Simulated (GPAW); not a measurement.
## TePt: single point with PBE

Crystal: TePt.

```
Pt Te
1.0
     1.98157    1.14406    6.66103
    -1.98157    1.14406    6.66103
     0.00000   -2.28812    6.66103
Pt Te
2 2
Direct
  0.12634 0.13698 0.12194
  0.85946 0.88660 0.86838
  0.40562 0.39882 0.40234
  0.59421 0.59596 0.59999
```

The cell isn't the ideal one: atoms moved at random, drawn with an rms of 0.05 Å.

- Program: GPAW 26.7.0
- Task: single point
- Functional: PBE
- Potentials or basis: GPAW PAW data sets (gpaw-data 1.2.1)
- Cutoff: 600 eV
- Basis: pw
- k mesh: 8 × 8 × 8
- Occupations: fermi-dirac, width 0.05 eV
- Spin: no spin polarisation
- Ranks: 4
- Maxiter: 150

```json
{
 "Pressure": "5.1 GPa",
 "Largest force": "0.879 eV/Å",
 "Band gap on the k mesh": "none (metal or under the smearing width)"
}
```

Forces on the atoms (eV/Å):
```
Pt   0.119 -0.234  0.486
Pt   0.601 -0.151 -0.623
Te  -0.277  0.171 -0.554
Te  -0.443  0.214  0.691
```

Stress tensor (GPa, compression positive):
```
 5.73 -0.06  0.06
-0.06  5.43  0.23
 0.06  0.23  4.23
```

Levels at points of the mesh, in eV from the Fermi level:
| k point | band 20 | band 21 | band 22 | band 23 | band 24 | band 25 |
| --- | --- | --- | --- | --- | --- | --- |
| (0.00, 0.00, 0.00) | 0.77 | 0.78 | 0.91 | 1.43 | 2.87 | 2.89 |
| (0.00, 0.00, 0.50) | -2.06 | -2.03 | -1.07 | 0.28 | 1.36 | 2.05 |
| (0.00, 0.50, 0.00) | -2.04 | -2.03 | -1.09 | 0.27 | 1.36 | 2.04 |
| (0.00, 0.50, 0.50) | -2.05 | -1.70 | -1.27 | -1.15 | 2.45 | 3.85 |
| (0.50, 0.00, 0.00) | -2.10 | -2.02 | -1.06 | 0.29 | 1.34 | 2.09 |
| (0.50, 0.00, 0.50) | -2.01 | -1.73 | -1.29 | -1.15 | 2.45 | 3.73 |
| (0.50, 0.50, 0.00) | -2.02 | -1.71 | -1.28 | -1.15 | 2.45 | 3.74 |
| (0.50, 0.50, 0.50) | -1.53 | 1.28 | 1.33 | 2.00 | 2.02 | 3.58 |

Run time: 5.2 min on 4 MPI ranks on Arm Neoverse V2, with other jobs on the host, peak memory 0.43 GiB a rank.

Caveat: the program warned that so skewed a cell can give wrong results. Spin-orbit coupling is left out, which matters for the levels of Pt, Te.
